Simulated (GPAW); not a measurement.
CaF2:

```xyz
3
Lattice="3.7496 0.0000 0.0000 0.0000 3.7496 0.0000 0.0000 0.0000 3.0229" Properties=species:S:1:pos:R:3 pbc="T T T"
Ca    0.0000    0.0000    1.5114
F     1.8748    0.0000    0.0000
F     0.0000    1.8748    0.0000
```

The cell comes from a database or a generator and needn't be the stable form of this composition.

Program: GPAW 26.7.0. Alike in all runs: task single point; no spin polarisation; cell as given; k mesh 7 × 7 × 9; cutoff (eV) 800.

Q: Order these runs on this cell by their pressure, lowest first.
A. level RPBE; potentials or basis the program's PAW data sets (release 1.2.1) made for this functional, pw; smearing gaussian 0.1 eV
B. level PBE; potentials or basis GPAW PAW data sets (gpaw-data 1.2.1), pw; smearing gaussian 0.02 eV
C. level LDA; potentials or basis the program's PAW data sets (release 1.2.1) made for this functional, pw; smearing gaussian 0.1 eV

A: C (-9.2 GPa), B (-1.3 GPa), A (2.6 GPa).

Wall time of the runs with 3 atoms in the input: LDA single point, 28 s; PBE single point, 31 s; RPBE single point, 33 s. They ran on one thread of Arm Neoverse V1. Each time covers all that its run computed. The hosts were shared with other jobs, which can slow a run.
